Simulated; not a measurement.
Input and command of a calculation (plane waves; scalar-relativistic PAW potentials unless the input names others):

```yaml
crystal:
  lattice:
    - [-3.2182690054, 3.2182690054, 2.8839585609]
    - [3.2182690054, -3.2182690054, 2.8839585609]
    - [3.2182690054, 3.2182690054, -2.8839585609]
  atoms:
    - { symbol: Mn, position: [0.75, 0.75, 0.0], spin: 2.73 }
    - { symbol: Mn, position: [0.25, 0.25, 0.0], spin: 2.73 }
    - { symbol: Sn, position: [0.1649703545, 0.6649703545, 0.829940709] }
    - { symbol: Sn, position: [0.6649703545, 0.8350296455, 0.5] }
    - { symbol: Sn, position: [0.8350296455, 0.3350296455, 0.170059291] }
    - { symbol: Sn, position: [0.3350296455, 0.1649703545, 0.5] }
basis:
  ecutwfc: 420
kpoints:
  mp_grid: { grid: [12, 12, 12] }
hamiltonian:
  xc: pbe
scf:
  max_iter: 100
output:
  forces: true
  eigenvalues: true
  stress: true
magnetization:
  spin_polarized: true
```

```bash
dft run input.yaml --threads 1 --pin off --max-ram 2560MiB --backend cpu --events-out ev --progress --plain --runs-dir out
```

Q: Will this input run?

A: The program refuses it, because of no occupation method (scf.occupations: {"method": "gaussian", "width": 0.15} → not typed). With the sound run's settings it is accepted.

Abridged log:
```
Error: YAML parse error: `scf.occupations.method` is required: fixed only where the cell keeps a band gap throughout the run, explicit beside scf.occupations.values (under evaluate: without them), else a smearing such as fermi_dirac (scf.occupations.width is optional; its entry in the input reference gives the default)
```